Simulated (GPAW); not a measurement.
# MoS2 (P6_3/mmc) in GPAW: a series of runs, part 2 of 2

GPAW 26.7.0. The steps go on from the part before.

### 3 Single point, GLLB-SC

Input file run.py:

```python
from ase import Atoms
from ase.dft.bandgap import bandgap
from ase.io import write
from gpaw import GPAW, PW

atoms = Atoms(['Mo', 'Mo', 'S', 'S', 'S', 'S'],
              cell=[[3.161, 0.0, 0.0],
                    [-1.5805, 2.7375063014, 0.0],
                    [0.0, 0.0, 12.295]],
              scaled_positions=[[0.3333333333, 0.6666666667, 0.25],
                                [0.6666666667, 0.3333333333, 0.75],
                                [0.3333333333, 0.6666666667, 0.6275],
                                [0.6666666667, 0.3333333333, 0.1275],
                                [0.3333333333, 0.6666666667, 0.8725],
                                [0.6666666667, 0.3333333333, 0.3725]],
              pbc=True)

calc = GPAW(mode=PW(600),
            xc='GLLBSC',
            kpts={'size': (6, 6, 2), 'gamma': True},
            occupations={'name': 'fermi-dirac', 'width': 0.05},
            nbands=46,
            convergence={'density': 1e-05, 'energy': 1e-05},
            maxiter=150,
            txt='gpaw.txt')
atoms.calc = calc
energy = atoms.get_potential_energy()
calc.write('gs.gpw')
write('result.traj', atoms)
print('Fermi level:', round(calc.get_fermi_level(), 4), 'eV')
print(f'Gap: {bandgap(calc)[0]:.4f} eV, direct: {bandgap(calc, direct=True)[0]:.4f} eV')
```

Potentials or basis: the program's PAW data sets (release 1.2.1) made for this functional, pw.

Launch:

```console
OMP_NUM_THREADS=1 python run.py
```

gpaw.txt:

```text
___ ___ ___ _ _ _
 |   |   |_  | | | |
 | | | | | . | | | |
 |__ |  _|___|_____|  26.7.0
 |___|_|

Input parameters:
  convergence: {density: 1e-05,
                energy: 1e-05}
  kpts: {gamma: True,
         size: (6, 6, 2)}
  maxiter: 150
  mode: {ecut: 600.0,
         name: pw}
  nbands: 46
  occupations: {name: fermi-dirac,
                width: 0.05}
  xc: GLLBSC

System changes: positions, numbers, cell, pbc, initial_charges, initial_magmoms

Initialize ...

species:
  Mo:
    name:    Molybdenum
    Z:       42.0
    valence: 14
    core:    28
    charge:  0.0  # [|e|]
    compensation charges:
      type: gauss
      rc: 0.38  # [Å]
      lmax: 2
    cutoffs:
      filter: 2.16  # [Å]
      core: 1.42  # [Å]
    projectors
    | kind |    occ | energy [eV] | rcut [Å] |
    |------|--------|-------------|----------|
    |   4s |  2.000 |     -65.802 |    1.238 |
    |   5s |  1.000 |      -6.523 |    1.238 |
    |   4p |  6.000 |     -40.247 |    1.296 |
    |   5p |  0.000 |      -2.799 |    1.296 |
    |   4d |  5.000 |      -6.061 |    1.296 |
    |    d |        |      21.151 |    1.296 |

    Using partial waves for Mo as LCAO basis

  S:
    name:    Sulfur
    Z:       16.0
    valence: 6
    core:    10
    charge:  0.0  # [|e|]
    compensation charges:
      type: gauss
      rc: 0.24  # [Å]
      lmax: 2
    cutoffs:
      filter: 1.77  # [Å]
      core: 1.66  # [Å]
    projectors
[... 90 lines left out ...]

Number of atoms: 6
Number of atomic orbitals: 42
Number of bands in calculation: 46
Number of valence electrons: 52
Bands to converge: occupied

... initialized

Initializing position-dependent things.

Density initialized from atomic densities
Creating initial wave functions:
  42 bands from LCAO basis set
  4 bands from random numbers

        S

           Mo
        S

           S
        Mo

           S

Atomic positions and initial magnetic moments

Positions:
   0 Mo    -0.000000    1.825004    3.073750    ( 0.0000,  0.0000,  0.0000)
   1 Mo     1.580500    0.912502    9.221250    ( 0.0000,  0.0000,  0.0000)
   2 S     -0.000000    1.825004    7.715112    ( 0.0000,  0.0000,  0.0000)
   3 S      1.580500    0.912502    1.567613    ( 0.0000,  0.0000,  0.0000)
   4 S     -0.000000    1.825004   10.727388    ( 0.0000,  0.0000,  0.0000)
   5 S      1.580500    0.912502    4.579887    ( 0.0000,  0.0000,  0.0000)

Unit cell:
           periodic     x           y           z      points  spacing
  1. axis:    yes    3.161000    0.000000    0.000000    18     0.1521
  2. axis:    yes   -1.580500    2.737506    0.000000    18     0.1521
  3. axis:    yes    0.000000    0.000000   12.295000    70     0.1756

  Lengths:   3.161000   3.161000  12.295000
  Angles:   90.000000  90.000000 120.000000

Effective grid spacing dv^(1/3) = 0.1674

iter:   1   -54.691025
iter:   2   -52.080582   -0.54  -1.12
iter:   3   -49.627179   -1.28  -1.14
iter:   4   -49.067909   -1.93  -1.50
iter:   5   -48.483752   -2.78  -1.62
iter:   6   -48.248938   -3.24  -1.96
iter:   7   -48.248479   -3.89  -2.40
iter:   8   -48.231477   -3.63  -2.43
iter:   9   -48.218490   -4.16  -2.45
iter:  10   -48.212052   -4.98  -3.05
iter:  11   -48.212459   -5.67  -3.55
iter:  12   -48.214018   -6.13  -3.57
iter:  13   -48.213294   -6.78  -4.04
iter:  14   -48.213584   -7.63c -4.27
iter:  15   -48.213618c  -8.56c -5.15c

Converged after 15 iterations.

Dipole moment: (-0.000000, -0.000000, -0.000000) |e|*Ang

Energy contributions relative to reference atoms: (reference = -263507.141494)

Kinetic:        +91.817246
Potential:      -97.355811
External:        +0.000000
XC:             -42.507875
Entropy (-ST):   -0.000027
Local:           -0.167164
SIC:             +0.000000
--------------------------
Free energy:    -48.213632
Extrapolated:   -48.213618

GLLBSC response reference energy: 7.61712 eV (from HOMO)

Showing only first 2 kpts
 Kpt  Band  Eigenvalues  Occupancy
  0    24      6.54011    2.00000
  0    25      7.61708    1.99782
  0    26      9.75479    0.00000
  0    27      9.75479    0.00000

  1    24      7.33499    1.99999
  1    25      7.33521    1.99999
  1    26      9.75923    0.00000
  1    27      9.75923    0.00000

Fermi level: 7.95808

Gap: 0.786 eV
Transition (v -> c):
  (s=0, k=0, n=25, [0.00, 0.00, 0.00]) -> (s=0, k=8, n=26, [0.33, 0.33, 0.00])
Direct/indirect transitions are different
Direct gap: 1.564 eV
Transition at: (s=0, k=8, n=25, [0.33, 0.33, 0.00])
Writing to gs.gpw (mode='')
```

stdout:

```text
Fermi level: 7.9581 eV
Gap: 0.7857 eV, direct: 1.5640 eV
```

Run time: 56 s. Hardware: 1 thread of Intel Xeon Platinum 8375C at 2.90GHz (Ice Lake), shared host; peak memory 0.24 GiB.

Results:

| Property | Result |
| --- | --- |
| Band gap on the k mesh, Kohn-Sham part alone | 0.79 eV, indirect (least direct gap 1.56 eV) |

Levels at points of the mesh, in eV from the valence-band top:
```tsv
k point	band 24	band 25	band 26	band 27	band 28	band 29
(0.00, 0.00, 0.00)	-1.34	-1.08	0.00	2.14	2.14	2.15
(0.00, 0.00, 0.50)	-2.50	-0.28	-0.28	2.14	2.14	2.14
(0.50, 0.50, 0.00)	-1.85	-1.53	-1.40	1.52	1.57	2.01
(0.50, 0.50, 0.50)	-1.92	-1.46	-1.46	1.54	1.54	2.11
```

Caveat: a model potential gives levels but no total energy.

### 4 Single point, TB-mBJ

Edit run.py of step 3 so:

```diff
@@ -18,3 +18,3 @@
 calc = GPAW(mode=PW(600),
-            xc='GLLBSC',
+            xc='TB09',
             kpts={'size': (6, 6, 2), 'gamma': True},
@@ -23,2 +23,3 @@
             convergence={'density': 1e-05, 'energy': 1e-05},
+            eigensolver='cg',
             maxiter=150,
```

Potentials or basis: GPAW PAW data sets for LDA (gpaw-data 1.2.1), pw.

Launch:

```console
OMP_NUM_THREADS=1 python run.py
```

Run time: 7.5 min. Hardware: 1 thread of Intel Xeon Platinum 8375C at 2.90GHz (Ice Lake), shared host; peak memory 0.35 GiB.

The run converged. Its results:

```yaml
Band_gap_on_the_k_mesh: 0.86 eV, indirect (least direct gap 1.63 eV)
```

Levels at points of the mesh, in eV from the valence-band top:
```
           k point  band 23  band 24  band 25  band 26  band 27  band 28  band 29  band 30
(0.00, 0.00, 0.00)    -2.64    -1.39    -0.98     0.00     2.17     2.17     2.19     2.19
(0.00, 0.00, 0.50)    -2.52    -2.52    -0.27    -0.27     2.18     2.18     2.18     2.18
(0.50, 0.50, 0.00)    -2.07    -1.94    -1.39    -1.30     1.48     1.52     2.03     2.19
(0.50, 0.50, 0.50)    -2.01    -2.01    -1.34    -1.34     1.50     1.50     2.12     2.12
```

Caveat: a model potential gives levels but no total energy.

### 5 The runs side by side

| task | level | potentials or basis | spin | band path | band points | spin axis theta (degrees) | spin axis phi (degrees) | soc after scf | gap on the mesh (eV) |
| --- | --- | --- | --- | --- | --- | --- | --- | --- | --- |
| band structure | LDA | the program's PAW data sets (release 1.2.1) made for this functional, pw | SOC, no magnetisation | GMKGALHA,LM,KH | 80 | 0 | 0 | second variation | 0.66 |
| single point | GLLB-SC | the program's PAW data sets (release 1.2.1) made for this functional, pw | off | - | - | - | - | - | - |
| single point | TB-mBJ | GPAW PAW data sets for LDA (gpaw-data 1.2.1), pw | off | - | - | - | - | - | 0.86 |

Alike in all rows: cell as given; k mesh 6 × 6 × 2; cutoff (eV) 600; smearing fermi-dirac 0.05 eV.

Caveats: a model potential gives levels but no total energy (some runs); spin-orbit coupling was added after a scalar SCF, so levels and gaps hold it while energy, forces, pressure and moments don't (some runs); this program's spin-orbit splittings come out too wide for heavy elements (some runs).

Absolute energies hang on the potentials; compare differences alone.

### 6 Against experiment

Step 2. A measured gap of MoS2 is 1.3 eV (indirect; 300 K; “Multiwavelength excitation Raman Scattering Analysis of bulk and 2 dimensional MoS2: Vibrational properties of atomically thin MoS2 layers”, 2015, arxiv:1506.03228); the calculated 0.66 eV misses it by -0.64 eV. The value is that of LDA, without temperature or zero-point motion. Semilocal functionals fall short of measured gaps as a rule.

Step 3. The gap isn't set beside the deposited one, since the derivative discontinuity is missing.

Step 4. A measured gap of MoS2 is 1.3 eV (indirect; 300 K; “Multiwavelength excitation Raman Scattering Analysis of bulk and 2 dimensional MoS2: Vibrational properties of atomically thin MoS2 layers”, 2015, arxiv:1506.03228); the calculated 0.86 eV misses it by -0.44 eV. Spin-orbit coupling on Mo is left out. The value is that of TB-mBJ on a finite k mesh, which can miss the band edges, without temperature or zero-point motion.
